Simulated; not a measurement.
# CdCl2: a listed cell, distorted in several ways

How do energy, forces, pressure and gap of CdCl2 change under random distortions, further strains and shifts, swapped elements, distortions that keep the symmetry? Each case is one self-consistent run.

Method: DFT PBEsol, scalar-relativistic, plane waves, PAW.

1 further run of the same task is left out (set aside as unsound or not needed).

## (1) The structure to begin with

Symmetry: R-3m, No. 166, trigonal system. The conventional cell has a = 3.853 Å, b = 3.853 Å, c = 17.458 Å, α = 90.00°, β = 90.00°, γ = 120.00°. Cd (site symmetry -3m) has 6 Cl at 2.66 Å as nearest neighbours. Cl (site symmetry 3m) is surrounded by 3 Cd at 2.66 Å.

As a file:

```
Cd Cl
1.0
     1.92673    1.11240    5.81921
    -1.92673    1.11240    5.81921
     0.00000   -2.22479    5.81921
Cd Cl
1 2
Direct
  0.00000 0.00000 0.00000
  0.75000 0.75000 0.75000
  0.25000 0.25000 0.25000
```

The structure comes from the Crystallography Open Database.

## (2) A distortion of lower symmetry

Against the listed cell: strain xx, yy, zz, yz, xz, xy = -1.8, +1.6, +6.3, -3.5, +6.0, +3.0 %; atoms moved by 0.03 Å root mean square, at most 0.04 Å.

The input, input.yaml:

```yaml
crystal:
  lattice:
    - [2.2746124303, 0.985867795, 6.2619605336]
    - [-1.5106756879, 0.8721908503, 6.0307531886]
    - [0.2835212493, -2.4627910592, 6.2619571425]
  atoms:
    - { symbol: Cd, position: [-0.0004888253, -0.0045993428, -0.0004888253] }
    - { symbol: Cl, position: [0.7498781184, 0.7564529534, 0.7498781184] }
    - { symbol: Cl, position: [0.2506107068, 0.2481463894, 0.2506107068] }
basis:
  ecutwfc: 420
kpoints:
  mp_grid: { grid: [9, 9, 9] }
hamiltonian:
  xc: pbesol
scf:
  occupations: { method: gaussian, width: 0.02 }
output:
  forces: true
  stress: true
  eigenvalues: true
  populations: true
```

Started as:

```bash
> dft run input.yaml --threads 1 --pin off --max-ram 1331MiB --backend cpu --events-out ev --progress --plain --runs-dir out
```

What it wrote, cut to the lines that bear on the results:

```text
Warning: crystal.lattice misses the space group found at crystal.symmetry.tolerance 1.0e-5 in a digit that the deck types, which is why this is a warning: making the lattice exact moves one of its numbers by a whole unit of that number's last typed decimal, or more. The operation that it [...]
Warning: RAYON_NUM_THREADS=1 ignored (pool sized by the plan → 1); use --threads N
[...]
Pseudopotentials: kind: paw
Pseudopotential: Cd, paw, valence charge 20, recommended cutoff 420 eV (normal), Cd.paw
Pseudopotential: Cl, paw, valence charge 7, recommended cutoff 420 eV (normal), Cl.paw
Functional definition: PBEsol
[...]
Crystal: 3 atoms, lattice volume = 78.968 Å³
Basis set: ecut = 420 eV, 1557 PW (Γ), FFT grids on a1−a2, a2−a3, a2, exchange–correlation on 54×54×90 points (8 copies of the dense FFT grid, shifted against one another)
Bands: 21, of which v1, the nominal top of the filled ones, is band 17 counted from 1 (16 counted from 0)
Symmetry: 2 space group operations
Space group: Cm (ITA 8), of the structure as read, at distance tolerance 4.3e-5 Å
k-points: 205 of 729 (time reversal used)
[...]
SCF iter   1: F=—  HF=-10308.766476 eV  |F-HF|=—  |Δ(HF+E_count)|=         —  Δρ=4.87e-3  dr2=2.52e-2  ethr=1.77e-3  ⟨swp⟩=6.1  Hψ=20124  notcnv=0
[...]
SCF iter   7: F=-10308.759343 eV  HF=-10308.759343 eV  |F-HF|=4.70e-9  |Δ(HF+E_count)|=   1.06e-7  Δρ=3.40e-6  dr2=1.62e-8  ethr=2.94e-10  ⟨swp⟩=5.0  Hψ=17740  notcnv=0
[...]
SCF converged after 7 iterations
Free energy (F): -10308.759343 eV
[...]
E sigma→0 (E₀):  -10308.759343 eV
Fermi energy:    4.842016 eV
[...]
--- Forces (eV/Å), atoms counted from 1 ---
  atom   1  Cd    -0.23178656     0.13382200     0.37283523
  atom   2  Cl    -0.02975251     0.01717768    -0.77914528
  atom   3  Cl     0.26152849    -0.15099357     0.40632562
[...]
--- Stress (GPa, compression-positive) ---
       -1.478933      -0.684554      -1.093102
       -0.684554      -2.269388       0.631103
       -1.093102       0.631103      -3.396147
  P = ⅓ Tr σ = -2.3815 GPa (-23.815 kbar)
--- Band table (eV; the first three rows and the last of 205) ---
  k-point 0: bands = ["-96.9536", "-58.0843", "-58.0735", "-58.0370", "-10.4226", "-9.7472", "-3.4146", "-3.2858", "-3.2145", "-2.9728", "-2.9689", "0.0919", "2.4091", "2.7342", "2.8683", "2.9903", "3.2320", "6.3970", "9.2714", "11.6958", "13.2418"]
[...]
--- Löwdin populations: 3 sites ---
  site symbol       q [e]
     0     Cd     18.6913
     1     Cl      7.5612
     2     Cl      7.5515
  spilling = 0.005765 (of n_electrons = 34.000000)
```

It took 45 s on 1 thread of an Arm CPU, shared host; peak memory 0.56 GiB.

Site by site:

```tsv
atom	Löwdin electrons
Cd1	18.69
Cl2	7.56
Cl3	7.55
```

The Löwdin counts miss 0.20 of the 34 electrons, which the atomic orbitals do not span, so they are no charges.

Sizes of the forces (eV/Å): Cd1 0.46, Cl2 0.78, Cl3 0.51.

## (3) One element swapped, cell strained: Cl → I, first probe

The change: I takes all sites of Cl, and lengths are scaled by 1.128 as a first guess of the size; strain xx, yy, zz, yz, xz, xy = +3.9, +3.9, +2.4, +0.0, +0.0, +0.0 %; atoms moved by 0.06 Å root mean square, at most 0.07 Å.

The input, input.yaml:

```yaml
crystal:
  lattice:
    - [2.2582806696, 1.3038189525, 6.7221603875]
    - [-2.2582806696, 1.3038189525, 6.7221603875]
    - [0.0, -2.607637905, 6.7221603875]
  atoms:
    - { symbol: Cd, position: [0.0, 0.0, 0.0] }
    - { symbol: I, position: [0.7542093159, 0.7542093159, 0.7542093159] }
    - { symbol: I, position: [0.2457906841, 0.2457906841, 0.2457906841] }
basis:
  ecutwfc: 420
kpoints:
  mp_grid: { grid: [6, 6, 6] }
hamiltonian:
  xc: pbesol
scf:
  occupations: { method: gaussian, width: 0.1 }
output:
  forces: true
  stress: true
  eigenvalues: true
```

Started as:

```bash
> dft run input.yaml --threads 1 --pin off --max-ram 1331MiB --backend cpu --events-out ev --progress --plain --runs-dir out
```

What it wrote, cut to the lines that bear on the results:

```text
Warning: RAYON_NUM_THREADS=1 ignored (pool sized by the plan → 1); use --threads N
[...]
[... 2 set-up lines as earlier in the session ...]
Pseudopotential: I, paw, valence charge 17, recommended cutoff 420 eV (normal), I.paw
[... 1 set-up line as earlier in the session ...]
[...]
Crystal: 3 atoms, lattice volume = 118.756 Å³
Basis set: ecut = 420 eV, 2321 PW (Γ), FFT grids on a1−a3, a2−a3, a3, exchange–correlation on 64×64×100 points (8 copies of the dense FFT grid, shifted against one another)
Bands: 33, of which v1, the nominal top of the filled ones, is band 27 counted from 1 (26 counted from 0)
Symmetry: 12 space group operations
Space group: R-3m (ITA 166), of the structure as read, at distance tolerance 4.9e-5 Å
k-points: 32 of 216
[...]
SCF iter   1: F=—  HF=-23050.037174 eV  |F-HF|=—  |Δ(HF+E_count)|=         —  Δρ=2.81e-3  dr2=1.09e-2  ethr=1.77e-3  ⟨swp⟩=8.0  Hψ=4795  notcnv=0
[...]
SCF iter   7: F=-23050.034087 eV  HF=-23050.034087 eV  |F-HF|=2.35e-8  |Δ(HF+E_count)|=   4.60e-7  Δρ=2.77e-6  dr2=2.23e-8  ethr=1.85e-10  ⟨swp⟩=8.8  Hψ=4355  notcnv=0
[...]
SCF converged after 7 iterations
Free energy (F): -23050.034087 eV
[...]
E sigma→0 (E₀):  -23050.034087 eV
Fermi energy:    5.713581 eV
[...]
--- Forces (eV/Å), atoms counted from 1 ---
  atom   1  Cd    -0.00000000     0.00000000     0.00000000
  atom   2  I      0.00000000    -0.00000000    -0.74035001
  atom   3  I      0.00000000     0.00000000     0.74035001
[...]
--- Stress (GPa, compression-positive) ---
       -4.237749       0.000000       0.000000
        0.000000      -4.237749       0.000000
        0.000000       0.000000      -3.092692
  P = ⅓ Tr σ = -3.8561 GPa (-38.561 kbar)
--- Band table (eV; the first three rows and the last of 32) ---
[...]
```

Run time: 8 s. Hardware: 1 thread of an Arm CPU, shared host; peak memory 0.41 GiB.

## (4) Substitution of an element, cell strained: Cl → I

Changes to input.yaml since step 3:

```diff
@@ -12,3 +12,3 @@
 kpoints:
-  mp_grid: { grid: [6, 6, 6] }
+  mp_grid: { grid: [9, 9, 9] }
 hamiltonian:
@@ -16,3 +16,3 @@
 scf:
-  occupations: { method: gaussian, width: 0.1 }
+  occupations: { method: gaussian, width: 0.02 }
 output:
@@ -21 +21,2 @@
   eigenvalues: true
+  populations: true
```

Started as:

```bash
> dft run input.yaml --threads 1 --pin off --max-ram 1331MiB --backend cpu --events-out ev --progress --plain --runs-dir out
```

What it wrote, cut to the lines that bear on the results:

```text
Warning: RAYON_NUM_THREADS=1 ignored (pool sized by the plan → 1); use --threads N
[...]
[... 4 set-up lines as earlier in the session ...]
[...]
Crystal: 3 atoms, lattice volume = 118.756 Å³
Basis set: ecut = 420 eV, 2321 PW (Γ), FFT grids on a1−a3, a2−a3, a3, exchange–correlation on 64×64×100 points (8 copies of the dense FFT grid, shifted against one another)
Bands: 33, of which v1, the nominal top of the filled ones, is band 27 counted from 1 (26 counted from 0)
[... 2 set-up lines as earlier in the session ...]
k-points: 85 of 729
[...]
SCF iter   1: F=—  HF=-23050.037798 eV  |F-HF|=—  |Δ(HF+E_count)|=         —  Δρ=2.81e-3  dr2=1.10e-2  ethr=1.77e-3  ⟨swp⟩=8.2  Hψ=12969  notcnv=0  defer=7
[...]
SCF iter   7: F=-23050.034684 eV  HF=-23050.034684 eV  |F-HF|=2.61e-8  |Δ(HF+E_count)|=   4.60e-7  Δρ=2.77e-6  dr2=2.04e-8  ethr=1.85e-10  ⟨swp⟩=10.9  Hψ=12888  notcnv=0
[...]
SCF converged after 7 iterations
Free energy (F): -23050.034684 eV
[...]
E sigma→0 (E₀):  -23050.034684 eV
Fermi energy:    5.717396 eV
[...]
--- Forces (eV/Å), atoms counted from 1 ---
  atom   1  Cd    -0.00000000     0.00000000    -0.00000000
  atom   2  I      0.00000000    -0.00000000    -0.73996931
  atom   3  I      0.00000000     0.00000000     0.73996931
[...]
--- Stress (GPa, compression-positive) ---
       -4.243010       0.000000       0.000000
        0.000000      -4.243010       0.000000
        0.000000       0.000000      -3.091494
  P = ⅓ Tr σ = -3.8592 GPa (-38.592 kbar)
--- Band table (eV; the first three rows and the last of 85) ---
[...]
--- Löwdin populations: 3 sites ---
  site symbol       q [e]
     0     Cd     18.8732
     1      I     17.4514
     2      I     17.4514
  spilling = 0.004147 (of n_electrons = 54.000000)
```

It took 27 s on 1 thread of an Arm CPU, shared host; peak memory 0.5 GiB.

By site:

```tsv
atom	Löwdin electrons
Cd1	18.87
I2	17.45
I3	17.45
```

The Löwdin counts miss 0.22 of the 54 electrons, which the atomic orbitals do not span, so they are no charges.

## (5) Changing settings: n_extra_bands 1

Changes to input.yaml since step 4:

```diff
@@ -17,6 +17,6 @@
   occupations: { method: gaussian, width: 0.02 }
+  n_extra_bands: 1
 output:
   forces: true
+  eigenvalues: true
   stress: true
-  eigenvalues: true
-  populations: true
```

Started as:

```bash
> dft run input.yaml --threads 1 --pin off --max-ram 1331MiB --backend cpu --events-out ev --progress --plain --runs-dir out
```

What it wrote:

```text
Warning: RAYON_NUM_THREADS=1 ignored (pool sized by the plan → 1); use --threads N
basis.fft_grid_basis auto: the FFT boxes are laid along the combinations [[1, 0, -1], [0, 1, -1], [0, 0, 1]] of the cell's own vectors, 4.517, 4.517 and 7.210 Å long. The dense box has 32×32×50 points. Along the cell's own vectors, as sized, it would have 50×50×50, 2.44 times as many. Of the 12 symmetry operations that the crystal satisfies within crystal.symmetry.tolerance (time reversal apart; of a slab, those that keep its plane) the dense box along the cell's own vectors carries 12, and the one as laid loses 8 of those. basis.fft_grid_basis: typed keeps the cell's own vectors: state it where this run's energies or levels are differenced outside the engine with another run's, or held beside a run that keeps those vectors.
scf.n_extra_bands = 1 over 27 filled bands (N_el = 54.0): the run solves 28 bands
Engine: dft, aarch64-unknown-linux-gnu
[... 4 set-up lines as earlier in the session ...]
  exchange = pbesol_x
  correlation = pbesol_c
Crystal: 3 atoms, lattice volume = 118.756 Å³
Basis set: ecut = 420 eV, 2321 PW (Γ), FFT grids on a1−a3, a2−a3, a3, exchange–correlation on 64×64×100 points (8 copies of the dense FFT grid, shifted against one another)
Bands: 28, of which v1, the nominal top of the filled ones, is band 27 counted from 1 (26 counted from 0)
[... 2 set-up lines as earlier in the session ...]
k-points: 85 of 729
Non-local potential: Cd, projectors of the file, l = 0: 3, l = 1: 2, l = 2: 2, l = 3: 1
Non-local potential: I, projectors of the file, l = 0: 2, l = 1: 2, l = 2: 2, l = 3: 2
PAW form: soft (Blöchl's): semilocal exchange-correlation on the pseudo side does not see the compensation charge
PAW frozen core: Cd, regenerated for the run's functional, and the local potential with it (the file was generated under x = pbe(κ = 0.804, μ = 0.2195149727645171), c = pbe(β = 0.06672455060314922))
PAW frozen core: I, regenerated for the run's functional, and the local potential with it (the file was generated under x = pbe(κ = 0.804, μ = 0.2195149727645171), c = pbe(β = 0.06672455060314922))
PAW one-centre angular grid: Cd, 590 points (default); XC on 64 Gauss nodes
PAW one-centre angular grid: I, 590 points (default); XC on 64 Gauss nodes
Initial density: superposition of atomic densities (neutral atoms: chi_scale 0, normalization atom), corrected by the library's trained network
Initial wavefunctions: pseudopotential atomic-orbital guess
Functional: x = pbesol(κ = 0.804, μ = 0.12345679012345678), c = pbesol(β = 0.046)
SCF iter   1: F=—  HF=-23050.037733 eV  |F-HF|=—  |Δ(HF+E_count)|=         —  Δρ=2.87e-3  dr2=1.29e-2  ethr=1.77e-3  ⟨swp⟩=6.8  Hψ=9696  notcnv=0
preconditioner: auto → Resta (q_TF=auto, 2.392 Å⁻¹)  ε∞=6.2  [insulator: Δε(μ)=1.521 eV  Ē_g=7.630 eV  σ=0.020 eV  W_gap=1.00  n_scr=28 (ndim 8)  ℏωp=17.4 eV  f_vac=0.141  D(μ)=0.00/eV (n_scr^D=0)  ε∞_Penn≈6.2]
SCF iter   2: F=—  HF=-23050.035011 eV  |F-HF|=—  |Δ(HF+E_count)|=   2.72e-3  Δρ=1.23e-3  dr2=3.06e-3  ethr=2.39e-5  ⟨swp⟩=2.0  Hψ=4118  notcnv=0
SCF iter   3: F=—  HF=-23050.034614 eV  |F-HF|=—  |Δ(HF+E_count)|=   3.97e-4  Δρ=3.34e-4  dr2=1.57e-4  ethr=5.68e-6  ⟨swp⟩=2.0  Hψ=3036  notcnv=0
SCF iter   4: F=—  HF=-23050.034669 eV  |F-HF|=—  |Δ(HF+E_count)|=   5.52e-5  Δρ=1.15e-4  dr2=1.81e-5  ethr=2.91e-7  ⟨swp⟩=2.0  Hψ=3406  notcnv=0
SCF iter   5: F=—  HF=-23050.034681 eV  |F-HF|=—  |Δ(HF+E_count)|=   1.17e-5  Δρ=3.82e-5  dr2=2.36e-6  ethr=3.35e-8  ⟨swp⟩=2.0  Hψ=3385  notcnv=0
SCF iter   6: F=—  HF=-23050.034683 eV  |F-HF|=—  |Δ(HF+E_count)|=   2.44e-6  Δρ=1.20e-5  dr2=3.56e-7  ethr=4.36e-9  ⟨swp⟩=3.0  Hψ=4683  notcnv=0
SCF iter   7: F=-23050.034684 eV  HF=-23050.034684 eV  |F-HF|=8.25e-8  |Δ(HF+E_count)|=   7.52e-7  Δρ=3.54e-6  dr2=3.24e-8  ethr=1.85e-10  ⟨swp⟩=5.9  Hψ=9811  notcnv=0
SCF 1 converged in 7 iterations: F = -23050.034684 eV  dr2 = 3.24e-8
SCF converged after 7 iterations
Free energy (F): -23050.034684 eV
Harris-Foulkes:  -23050.034684 eV  (|F-HF|=8.25e-8)
Internal energy: -23050.034684 eV  (E = F + TS)
E sigma→0 (E₀):  -23050.034684 eV
Fermi energy:    5.717347 eV
--- Per-component energies (eV) ---
  E_band       = -1324.115860
  E_kinetic    = 879.074893
  E_local      = -8380.915668  (includes V_loc(G=0)·N_el)
  E_nonlocal   = -140.604491
  E_hartree    = 4083.268189
  E_xc         = -426.501022
  E_vxc        = -473.460582  (∫ρ·V_xc dr)
  E_paw        = -13487.610769  (= ΣΔE_a)
  E_vpaw       = -1374.738468  (= ΣTr[D̂ρ^β])
  E_aug_tail   = 0.000025  (compensation charges beyond the density's cutoff)
  E_ewald      = -5577.912085
  E_core_change = 1.166244  (= ΣΔE_core)
  E_smearing   = -0.000000  (= −TS)
  E_closure    = 0.000000  (closes the sum)
  Σ components = -23050.034684   (vs F -23050.034684, Δ=0.00e0)
--- Forces (eV/Å), atoms counted from 1 ---
  atom   1  Cd    -0.00000000    -0.00000000     0.00000000
  atom   2  I      0.00000000    -0.00000000    -0.73994767
  atom   3  I      0.00000000     0.00000000     0.73994767
  max |Σ_I F_I| component: 2.22e-16 eV/Å
--- Stress (GPa, compression-positive) ---
       -4.243009       0.000000      -0.000000
        0.000000      -4.243009       0.000000
       -0.000000       0.000000      -3.091429
  P = ⅓ Tr σ = -3.8591 GPa (-38.591 kbar)
--- Band table (eV; the first three rows and the last of 85) ---
  k-point 0: bands = ["-96.5104", "-57.6125", "-57.6081", "-57.6081", "-38.8122", "-38.8122", "-38.8121", "-38.8121", "-38.7925", "-38.7925", "-38.7919", "-38.7919", "-38.7856", "-38.7856", "-6.8638", "-6.2561", "-2.5940", "-2.5940", "-2.5187", "-2.4717", "-2.4717", "1.5375", "4.4472", "4.4472", "4.5095", "4.5095", "4.9064", "6.4896"]
  k-point 1: bands = ["-96.5104", "-57.6125", "-57.6081", "-57.6081", "-38.8122", "-38.8121", "-38.8121", "-38.8121", "-38.7925", "-38.7925", "-38.7920", "-38.7919", "-38.7856", "-38.7855", "-6.8206", "-6.2580", "-2.5888", "-2.5731", "-2.5116", "-2.4736", "-2.4703", "1.6039", "3.9545", "4.1886", "4.3315", "4.4970", "4.8963", "6.9443"]
  k-point 2: bands = ["-96.5104", "-57.6125", "-57.6081", "-57.6081", "-38.8122", "-38.8121", "-38.8121", "-38.8120", "-38.7924", "-38.7924", "-38.7920", "-38.7920", "-38.7856", "-38.7855", "-6.7049", "-6.2643", "-2.5789", "-2.5305", "-2.4882", "-2.4749", "-2.4631", "1.7600", "3.2206", "3.5699", "4.1106", "4.4116", "4.7280", "7.4292"]
  k-point 84: bands = ["-96.5104", "-57.6125", "-57.6081", "-57.6081", "-38.8122", "-38.8121", "-38.8121", "-38.8121", "-38.7924", "-38.7923", "-38.7921", "-38.7921", "-38.7856", "-38.7856", "-6.5866", "-6.5276", "-2.5877", "-2.5779", "-2.5032", "-2.4738", "-2.4703", "2.1006", "3.4805", "4.0879", "4.1436", "4.5156", "4.6900", "7.7031"]
```

Wall time 18 s (1 thread of an Arm CPU, shared host); peak memory 0.49 GiB.

```tsv
run	ending	energy change	pressure (GPa)	gap (eV)	force (eV/Å)	cycles	time
step 4	converged	0	-3.9	1.54	0.74	7	27 s
variant	converged	0.0 meV/atom	-3.9	1.54	0.74	7	18 s
```

Energy and cycle count are those of the reference, so the change (band count) left the result and the number of cycles as they were. Cost: 18 s against 27 s.

(Continued in part 2 of 2.)
